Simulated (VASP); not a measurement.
# EuS (Fm-3m) in VASP: further runs, part 2 of 2

VASP 6.6.1. Earlier steps stand in the parts before.

## 3. Relaxation of cell and atoms, PBE, collinear spin, ferromagnetic start

Input file INCAR:

```
SYSTEM = EuS
ALGO = Normal
EDIFF = 1E-6
EDIFFG = -0.005
ENCUT = 600
GGA = PE
IBRION = 2
ISIF = 3
ISMEAR = -1
ISPIN = 2
LASPH = .True.
LCHARG = .False.
LMAXMIX = 6
LORBIT = 11
LREAL = .False.
LWAVE = .False.
MAGMOM = 7 0
NELM = 100
NSW = 40
PREC = Accurate
SIGMA = 0.05
```

Input file KPOINTS:

```
k-points
0
Gamma
  8 8 8
  0 0 0
```

Input file POSCAR:

```
EuS
1.0
    0.0000000000      2.9785000000      2.9785000000
    2.9785000000      0.0000000000      2.9785000000
    2.9785000000      2.9785000000      0.0000000000
Eu S
1 1
Direct
    0.0000000000      0.0000000000      0.0000000000
    0.5000000000      0.5000000000      0.5000000000
```

Potentials or basis: VASP PAW PBE potentials, release 64 (Eu, S).

Started as:

```console
$ cat potpaw_PBE.64/Eu/POTCAR potpaw_PBE.64/S/POTCAR > POTCAR
$ mpirun -np 1 vasp_std > vasp.out
```

OUTCAR:

```text
SYSTEM = EuS
   EDIFF = 1E-6
   EDIFFG = -0.005
   ENCUT = 600
   GGA = PE
   IBRION = 2
   ISIF = 3
   ISMEAR = -1
   ISPIN = 2
   LASPH = .True.
   LORBIT = 11
   LREAL = .False.
   NELM = 100
   NSW = 40
   PREC = Accurate

 ion  position               nearest neighbor table
   1  0.000  0.000  0.000-   2 2.98   2 2.98   2 2.98   2 2.98   2 2.98   2 2.98
   2  0.500  0.500  0.500-   1 2.98   1 2.98   1 2.98   1 2.98   1 2.98   1 2.98

  LATTYP: Found a face centered cubic cell.
 ALAT       =     5.9570000000

  Lattice vectors:

 A1 = (   0.0000000000,   2.9785000000,   2.9785000000)
 A2 = (   2.9785000000,   0.0000000000,   2.9785000000)
 A3 = (   2.9785000000,   2.9785000000,   0.0000000000)

Analysis of symmetry for initial positions (statically):
[... 385 lines left out ...]
 cond. band min:       4.6908516998   @ k =   0.2500   0.2500   0.0000
 fundamental gap:      0.0532175538
 Fermi energy:         4.6719585142

 spin component 1

 k-point     1 :       0.0000    0.0000    0.0000
  band No.  band energies     occupation
      1     -36.7832      1.00000
      2     -15.4758      1.00000
      3     -15.4758      1.00000
      4     -15.4758      1.00000
      5      -8.9836      1.00000
      6       1.8437      1.00000
[... 517 lines left out ...]
     18       8.8797      0.00000
     19       9.3869      0.00000

 [... further k-points ...]

 spin component 2

 k-point     1 :       0.0000    0.0000    0.0000
  band No.  band energies     occupation
      1     -33.7177      1.00000
      2     -13.2317      1.00000
      3     -13.2317      1.00000
      4     -13.2317      1.00000
      5      -8.9636      1.00000
      6       2.0275      1.00000
[... 548 lines left out ...]
  FREE ENERGIE OF THE ION-ELECTRON SYSTEM (eV)
  ---------------------------------------------------
  free  energy   TOTEN  =       -19.9307899841 eV

  energy  without entropy=      -19.9192893757  energy(sigma->0) =      -19.92503968

 reached required accuracy - stopping structural energy minimisation

 total charge

# of ion       s       p       d       f       tot
--------------------------------------------------
    1        2.030   5.759   0.347   6.625  14.761
    2        1.317   2.448   0.000   0.000   3.765
--------------------------------------------------
tot          3.347   8.207   0.347   6.625  18.526

 magnetization (x)

# of ion       s       p       d       f       tot
--------------------------------------------------
    1       -0.014  -0.111   0.102   6.589   6.565
    2       -0.008  -0.068   0.000   0.000  -0.075
--------------------------------------------------
tot         -0.022  -0.179   0.102   6.589   6.490
```

OSZICAR:

```text
N       E                     dE             d eps       ncg     rms          rms(c)
DAV:   1     0.156683185246E+03    0.15668E+03   -0.98833E+03  2733   0.575E+03
DAV:   2     0.141203097168E+02   -0.14256E+03   -0.12629E+03  2870   0.349E+02
DAV:   3    -0.148870405875E+02   -0.29007E+02   -0.28173E+02  3257   0.156E+02
[... 115 lines left out ...]
       N       E                     dE             d eps       ncg     rms          rms(c)
DAV:   1    -0.199309315444E+02   -0.13283E-03   -0.10328E-03  3083   0.411E-01    0.199E-01
DAV:   2    -0.199309623221E+02   -0.30778E-04   -0.40242E-03  2885   0.116E+00    0.393E-01
DAV:   3    -0.199307983290E+02    0.16399E-03   -0.96042E-04  2925   0.581E-01    0.617E-02
DAV:   4    -0.199307896907E+02    0.86383E-05   -0.57398E-05  3773   0.129E-01    0.429E-02
DAV:   5    -0.199307899841E+02   -0.29345E-06   -0.41960E-06  3018   0.227E-02
  10 F= -.19930790E+02 E0= -.19925040E+02  d E =-.931907E-05  mag=     6.9612
```

CONTCAR:

```text
EuS
   1.00000000000000
     0.0000000000000000    2.9188695451833970    2.9188695451833970
     2.9188695451833970    0.0000000000000000    2.9188695451833970
     2.9188695451833970    2.9188695451833970    0.0000000000000000
  Eu              S
     1     1
Direct
     0.0000000000000000    0.0000000000000000    0.0000000000000000
     0.5000000000000000    0.5000000000000000    0.5000000000000000

  0.00000000E+00  0.00000000E+00  0.00000000E+00
  0.00000000E+00  0.00000000E+00  0.00000000E+00
```

It took 8.6 min on 1 thread of AMD EPYC 9R14 (Zen 4), shared host; peak memory 0.26 GiB.

Results:

| Property | Result |
| --- | --- |
| Free energy | -19.9308 eV |
| Relaxed volume | 24.87 Å³/atom |
| Relaxed cell | a = 4.128 Å, b = 4.128 Å, c = 4.128 Å, α = 60.00°, β = 60.00°, γ = 60.00° |
| Space group after relaxing (to 0.05 Å) | Fm-3m (No. 225) |
| Energy gained by relaxing | 13.7 meV/atom |
| Ionic steps | 10 |
| Pressure after relaxing | 0.0 GPa |
| Band gap on the k mesh | none (metal or under the smearing width) |
| Net moment | 6.96 μB per cell |
| Site moments | Eu +6.57; S -0.07 μB |
| Valence electrons inside the program's atomic spheres | Eu 14.76; S 3.77 |

The path:
| step | energy change (eV) | largest force (eV/Å) | pressure (GPa) | volume (Å³) |
| --- | --- | --- | --- | --- |
| 1 | 0.0000 | 0.0000 | -2.77 | 52.85 |
| 2 | -0.0270 | 0.0000 | 0.56 | 49.44 |
| 3 | -0.0274 | 0.0000 | -0.12 | 49.89 |
| 4 | -0.0275 | 0.0000 | -0.27 | 49.81 |
| 5 | -0.0273 | 0.0000 | 0.29 | 49.62 |
| 6 | -0.0274 | 0.0000 | 0.12 | 49.72 |
| 7 | -0.0275 | 0.0000 | -0.09 | 49.85 |
| 8 | -0.0275 | 0.0000 | -0.16 | 49.81 |
| 9 | -0.0274 | 0.0000 | -0.13 | 49.76 |
| 10 | -0.0274 | 0.0000 | -0.03 | 49.74 |

Final structure:
```
Eu S
1.0
     0.00000    2.91887    2.91887
     2.91887    0.00000    2.91887
     2.91887    2.91887    0.00000
Eu S
1 1
Direct
  0.00000 0.00000 0.00000
  0.50000 0.50000 0.50000
```

Caveat: spin-orbit coupling is left out, which moves the levels of the heavy elements; a cell with one magnetic atom can't hold antiferromagnetic order, which such compounds often take; without U or exact exchange the f levels are misplaced, which can close gaps and shift moments and volumes.

## 4. Single point, PBE, collinear spin, ferromagnetic start

Input file INCAR:

```
ALGO     = Normal         # electronic algorithm
EDIFF    = 1E-7           # SCF threshold, eV
ENCUT    = 520            # plane-wave cutoff, eV
GGA      = PE             # functional
ISIF     = 2              # what is computed and relaxed
ISMEAR   = -1             # smearing method
ISPIN    = 2              # spin polarisation
LASPH    = True           # aspherical terms in the spheres
LCHARG   = False          # write CHGCAR
LMAXMIX  = 6              # l up to which the mixer works
LORBIT   = 11             # projections on sites
LREAL    = False          # projectors in reciprocal space
LWAVE    = False          # write WAVECAR
MAGMOM   = 8.5 0          # initial moments
NELM     = 100            # most SCF steps
PREC     = Accurate       # precision mode
SIGMA    = 0.05           # smearing width, eV
```

Input file KPOINTS:

```
k-points
0
Gamma
  8 8 8
```

POSCAR is that of step 3.

Started as:

```console
$ cat potpaw_PBE.64/Eu/POTCAR potpaw_PBE.64/S/POTCAR > POTCAR
$ mpirun -np 1 vasp_std > vasp.out
```

It took 59 s on 1 thread of AMD EPYC 9R45 (Zen 5), shared host; peak memory 0.2 GiB.

The run converged. Its results:

```yaml
Free_energy: -19.9015 eV
Pressure: -2.8 GPa
Band_gap_on_the_k_mesh: none (metal or under the smearing width)
Net_moment: 6.98 μB per cell
Site_moments: Eu +6.59; S -0.07 μB
Valence_electrons_inside_the_program's_atomic_spheres: Eu 14.74; S 3.75
```

Levels at points of the mesh, in eV from the Fermi level:
Spin up:
```csv
k point,band 13,band 14,band 15,band 16,band 17,band 18
"(0.00, 0.00, 0.00)",0.03,0.03,0.03,0.77,1.04,1.04
"(0.50, 0.00, 0.00)",-0.32,-0.29,-0.28,2.91,3.19,3.61
"(0.50, 0.50, 0.00)",-0.34,-0.30,-0.11,-0.11,3.05,3.19
```
Spin down:
```csv
k point,band 4,band 5,band 6,band 7,band 8,band 9,band 10,band 11,band 12,band 13
"(0.00, 0.00, 0.00)",-17.99,-13.49,-2.65,-2.65,-2.65,1.40,1.81,1.81,1.81,2.69
"(0.50, 0.00, 0.00)",-18.02,-12.54,-5.16,-3.77,-3.77,2.83,4.00,4.06,4.06,4.39
"(0.50, 0.50, 0.00)",-18.12,-13.16,-3.78,-3.00,-3.00,-0.18,3.90,3.92,4.23,4.32
```

Caveat: spin-orbit coupling is left out, which moves the levels of the heavy elements; a cell with one magnetic atom can't hold antiferromagnetic order, which such compounds often take; without U or exact exchange the f levels are misplaced, which can close gaps and shift moments and volumes. The state reached can hang on the start; a lower one may exist.

## 5. For comparison

An earlier run on the cell as given: functional PBE; potentials or basis VASP PAW PBE potentials, release 64 (Eu, S); cutoff 520 eV; k mesh 8 × 8 × 8; occupations fermi-dirac, width 0.05 eV; collinear spin, ferromagnetic start; starting moments [7.0, 0.0] μB.

- Pressure: -2.8 GPa
- Band gap on the k mesh: none (metal or under the smearing width)
- Net moment: 6.98 μB per cell
- Site moments: Eu +6.59; S -0.07 μB
- Valence electrons inside the program's atomic spheres: Eu 14.74; S 3.75

## 6. Summary

```tsv
task	cell	cutoff (eV)	smearing	gap on the mesh (eV)	pressure (GPa)	moment (μB)
single point	as given	520	gaussian 0.011 eV	none	-2.8	6.99
relaxation of cell and atoms	relaxed	600	fermi-dirac 0.05 eV	none	0.0	6.96
single point	as given	520	fermi-dirac 0.05 eV	none	-2.8	6.98
```

Alike in all rows: level PBE; potentials or basis VASP PAW PBE potentials, release 64 (Eu, S); spin collinear, ferromagnetic start; k mesh 8 × 8 × 8.

Caveats: spin-orbit coupling is left out, which moves the levels of the heavy elements; a cell with one magnetic atom can't hold antiferromagnetic order, which such compounds often take; without U or exact exchange the f levels are misplaced, which can close gaps and shift moments and volumes.

Total energies depend on the potentials used, so only differences within one code and one set of settings carry meaning.

## 7. Against experiment

Step 2. A measured gap of EuS is 1.72 eV (optical; 300 K; powder; “Crystal-field mediated electronic transitions of EuS up to 35 GPa”, 2022, pmc:8786971); the calculated 0.00 eV misses it by -1.72 eV. So large a miss can be the level of theory's own, or it may mean another phase, state or a wrong row. Spin-orbit coupling on Eu is left out. The value is that of PBE on a finite k mesh, which can miss the band edges, without temperature or zero-point motion. Semilocal functionals fall short of measured gaps as a rule. The run's magnetic order (collinear spin, ferromagnetic start) needn't be the measured crystal's.

Step 4. A measured gap of EuS is 1.72 eV (optical; 300 K; powder; “Crystal-field mediated electronic transitions of EuS up to 35 GPa”, 2022, pmc:8786971); the calculated 0.00 eV misses it by -1.72 eV. So large a miss can be the level of theory's own, or it may mean another phase, state or a wrong row. Spin-orbit coupling on Eu is left out. The value is that of PBE on a finite k mesh, which can miss the band edges, without temperature or zero-point motion. Semilocal functionals fall short of measured gaps as a rule. The run's magnetic order (collinear spin, ferromagnetic start) needn't be the measured crystal's.
